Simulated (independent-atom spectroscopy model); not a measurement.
Calculated for a thin film: kinematic factor at the mean atomic weight, Rutherford cross section in the laboratory frame with L'Ecuyer screening, area = atoms × cross section. Energy loss, isotope splitting and nuclear resonances are left out, resolution is ideal, and atoms about as light as the ion give no peak. Conditions: 1.5 MeV ⁴He ions, scattering angle 160°.

Question: Which composition gives this spectrum?

```csv
energy (keV),relative intensity
1151,31.3
1373,100.0
```

In this model the signal per atom, relative to the largest, is 0.156 for the peak at 1151, 1.00 for the peak at 1373.

A. LuNi₂
B. LuNi
C. Lu₂Ni
D. LuNi₅

Answer: A. Assignments: 1151 Ni, 1373 Lu. Intensity over signal per atom gives Ni 31.3/0.156 ≈ 200, Lu 100.0/1.00 ≈ 100, in the ratio 2 : 1.
